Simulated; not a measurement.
## Na$_{2}$S: energy along a strain

Na$_{2}$S, Fm-3m, a = 6.526 Å (as given, not relaxed at this level: -0.3 GPa). The program: PBEsol, PAW, 420 eV, Γ-centred 8×8×8 mesh on 3 atoms, Gaussian smearing 0.05 eV; no spin polarisation. Cell vectors (Å): 0.000 3.263 3.263; 3.263 0.000 3.263; 3.263 3.263 0.000. The cell is strained by x per cent times the pattern (1 1 0 0 0 0) in the order xx yy zz yz xz xy (engineering shears), with fractional coordinates held. y is the free energy over the start, V0 = 23.161 Å³/atom. Points with a strain past 8.5 % were computed too (3) and aren't used here.

| x (%) | y (meV/atom) |
| --- | --- |
| -7.50 | ? |
| -5.00 | 23.27 |
| -2.50 | 4.29 |
| 0.00 | 0.00 |
| 2.50 | 8.28 |
| 5.00 | 27.31 |
| 7.50 | 55.50 |

**Question.** Fit y = c1 x + c2 x² + c3 x³ to the other rows, get the stiffness along the pattern, and predict the missing energy.

**Answer.** Least squares on the rows shown. y = 0.89787 x + 1.0122 x² − 0.019411 x³. The clamped-ion stiffness p·C·p = 2 × 10.12 eV × 160.2 / 23.161 Å³ = 140 GPa (second derivative at the start, which stands under stress). At x = -7.50 the fit asked for gives 58.39 meV/atom. The run gave 59.40 meV/atom, so the fit is 1.01 meV/atom too low, 1.7 % of the span of the series, against an rms of 0.05 meV/atom on the fitted rows. The row lies outside the fitted range. With a term in x⁴ added, a fit to the same known rows predicts 59.31 meV/atom, so most of the miss is curvature that the known rows already hold.

Run times: 10 of the runs behind this (PBEsol single point; inputs of 3 atoms) needed 1.9 to 4 s of wall time each (median 2.7 s), on one thread of Arm Neoverse V2. Launch command: `dft run input.yaml --threads 1 --pin off --max-ram 2560MiB --backend cpu --events-out ev --progress --plain --runs-dir out`. The hosts were shared, and the program was a development build.
